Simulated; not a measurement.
**GdAlGa (P-6m2): zero-pressure volume and bulk modulus with RPBE**

One table from this session's results is given with a row withheld; the runs are named, their logs left out.

Method: DFT RPBE with U = 6 eV on Gd 4f, scalar-relativistic, plane waves, PAW.

8 further runs of the same task are left out: 6 that didn't finish, 2 set aside as unsound or not needed.

### The structure to begin with

It takes space group P-6m2 (No. 187, hexagonal). The conventional cell has a = 4.369 Å, b = 4.369 Å, c = 3.854 Å, α = 90.00°, β = 90.00°, γ = 120.00°. Al (site symmetry -6m2) has 3 Ga at 2.52 Å as nearest neighbours. Ga (site symmetry -6m2) is surrounded by 3 Al at 2.52 Å. Around Gd (site symmetry -6m2) lie 6 Al at 3.17 Å and 6 Ga at 3.17 Å.

As a file:

```cif
data_structure
_symmetry_space_group_name_H-M 'P-6m2'
_symmetry_Int_Tables_number 187
_cell_length_a 4.3687
_cell_length_b 4.3687
_cell_length_c 3.8538
_cell_angle_alpha 90.000
_cell_angle_beta 90.000
_cell_angle_gamma 120.000
_cell_volume 63.70
loop_
_atom_site_label
_atom_site_type_symbol
_atom_site_symmetry_multiplicity
_atom_site_Wyckoff_symbol
_atom_site_fract_x
_atom_site_fract_y
_atom_site_fract_z
_atom_site_occupancy
Al1 Al 1 b 0.00000 0.00000 0.50000 1
Ga1 Ga 1 d 0.33333 0.66667 0.50000 1
Gd1 Gd 1 e 0.66667 0.33333 0.00000 1
```

An earlier run on this cell at PBE+U (U_eff = 6 eV on Gd 4f) gave 1.05 GPa at 21.233 Å³/atom (8×8×8 mesh), metallic, moments in the atoms' spheres Gd 7.14 μB.

The first run:

File input.yaml:

```yaml
crystal:
  lattice:
    - [4.3687379799, 0.0, 0.0]
    - [-2.18436899, 3.7834380731, 0.0]
    - [0.0, 0.0, 3.8538253734]
  atoms:
    - { symbol: Al, position: [0.0, 0.0, 0.5] }
    - { symbol: Ga, position: [0.3333333333, 0.6666666667, 0.5] }
    - { symbol: Gd, position: [0.6666666667, 0.3333333333, 0.0], spin: 7.86 }
basis:
  ecutwfc: 420
  ecutrho_ratio: 4
kpoints:
  mp_grid: { grid: [8, 8, 8] }
hamiltonian:
  xc: rpbe
  hubbard: { sites: [{ species: Gd, l: f, u_eff: 6.0 }] }
scf:
  occupations: { method: gaussian, width: 0.05 }
  lower_state_search: "off"
output:
  forces: true
  stress: true
  eigenvalues: true
  populations: true
magnetization:
  spin_polarized: true
relax:
  f_tol: 0.02
  max_steps: 40
  cell: { stress_tol: 0.2, fix: [volume] }
checkpoint:
  read: start.run
  write: ck
  compress: false
  write_wavefunctions: false
  write_every: 100000
```

start.run holds the state of a PBE+U run on this cell.

Command:

```bash
$ dft run input.yaml --threads 4 --pin off --max-ram 6144MiB --backend cpu --events-out ev --progress --plain --runs-dir out
```

Among the steps run: At the given cell; Stepping to 21.464 Å³/atom; Stepping to 21.736 Å³/atom; Stepping to 22.822 Å³/atom; Stepping to 22.430 Å³/atom; Stepping to 22.525 Å³/atom; Volume × 0.98 of the new zero; Volume × 1.02 of the new zero; Volume × 0.96 of the new zero; Volume × 1.04 of the new zero.

One table of the session follows, with a row left open; its other results are not shown here.

It belongs to the step «Energy and pressure against volume». 

| volume (Å³/atom) | energy (meV/atom) | pressure (GPa) |
| --- | --- | --- |
| 21.624 | 5.30 | 2.11 |
| 22.075 | 1.04 | 0.97 |
| 22.525 | 0.00 | 0.00 |
| 22.976 | ? | ? |
| 23.427 | 4.69 | -1.76 |

Q: Estimate the row for volume (Å³/atom) = 22.976 from the others.

Worked estimate for «energy (meV/atom)». A straight line through the neighbours (22.525, 0.00) and (23.427, 4.69) gives 0.00 + (4.69 − 0.00) × (22.976 − 22.525) / (23.427 − 22.525) = 2.35; a parabola fitted to 3 rows on both sides gives 1.22.

As computed: energy (meV/atom): 0.91; pressure (GPa): -0.82. In «energy (meV/atom)» the line misses by +1.44 and the parabola by +0.31.

To keep in mind: Warnings in the runs' records: filled band counts differ across k points.

Wall-clock times with 3 atoms in the input, where recorded: PBE+U fixed-volume relaxation, 23 s; RPBE+U fixed-volume relaxation (10 runs), 15 to 68 s each. They ran on 4 threads of Arm Neoverse V2. Each time covers all that its run computed. The hosts were shared, so the times are rough. The program was a development build.
